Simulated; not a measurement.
Input and command of a plane-wave DFT calculation:

```yaml
crystal:
  lattice:
    - [1.816178, -2.117624, 0.0]
    - [1.816178, 2.117624, 0.0]
    - [0.0, 0.0, 3.803934]
  atoms:
    - { symbol: Ti, position: [0.5, 0.5, 0.0] }
    - { symbol: Si, position: [0.0059393778, 0.0775075342, 0.5398415024] }
basis:
  ecutwfc: 420
kpoints:
  mp_grid: { grid: [18, 18, 12] }
hamiltonian:
  xc: pbesol
scf:
  occupations: { method: gaussian, width: 0.15 }
output:
  forces: true
  stress: true
  eigenvalues: true
```

```bash
dft run input.yaml --threads 1 --pin off --max-ram 2560MiB --backend cpu --events-out ev --progress --plain --runs-dir out
```

Processor: Intel(R) Xeon(R) 6975P-C (Granite Rapids), 1 thread, on a host shared with other jobs.

Problem. How long does it run, and how much memory does it take?

Solution. About 29 s on 1 thread of Intel(R) Xeon(R) 6975P-C (Granite Rapids) (shared host), peak memory 1.1 GiB. It solves 12 bands at 1948 k points (the mesh reduced by symmetry) with about 573 plane waves, in 6 SCF iterations.
